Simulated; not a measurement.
The system is BaC2.

```
Ba C
1.0
    -2.20352    2.20352    3.63449
     2.20352   -2.20352    3.63449
     2.20352    2.20352   -3.63449
Ba C
1 2
Cartesian
  0.0000 0.0000 0.0000
  0.0000 0.0000 3.0020
  0.0000 0.0000 4.2670
```

The cell comes from a database or a generator and needn't be the stable form of this composition.

Base run:

| Property | Result |
| --- | --- |
| Program | unnamed code |
| Functional | r2SCAN0 form with a typed share of exact exchange |
| Potentials or basis | built-in PAW |
| Cutoff | 500 eV (not typed: the program's choice for these potentials) |
| k mesh | 5 × 5 × 5 |
| Occupations | fermi-dirac, width 0.05 eV |
| Spin | no spin polarisation |

Its results: band gap on the k mesh 3.19 eV, indirect (least direct gap 3.82 eV); pressure -1.8 GPa; largest force 1.117 eV/Å.

Task: The run is repeated on the same cell with these changes: share of exact exchange from 0.15 to 0.5. What comes out?

Result: Band gap on the k mesh 5.81 eV, indirect (least direct gap 6.05 eV); pressure -2.9 GPa; largest force 1.987 eV/Å.

Caveats: odd divisions of the mesh miss points on the zone boundary, where band edges often lie, so the gap on the mesh can be too wide; spin-orbit coupling is left out, which moves the levels of the heavy elements; the PAW data sets come from PBE, with cores solved anew for the run's functional, which leaves a small shift of forces and pressure; forces of over 1 eV/Å show positions far from the minimum, so gaps and moduli don't describe the material at rest; the thresholds are loose for stress.

A k mesh can miss the band edges.

Time and hardware: of two timed runs behind this (inputs of 3 atoms), the shorter took 57 s of wall time and the longer 64 s, on 2 threads of Arm Neoverse V1. Launch command: `dft run input.yaml --threads 2 --pin off --max-ram 5632MiB --backend cpu --events-out ev --progress --plain --runs-dir out`. The hosts were shared, and the program was a development build.
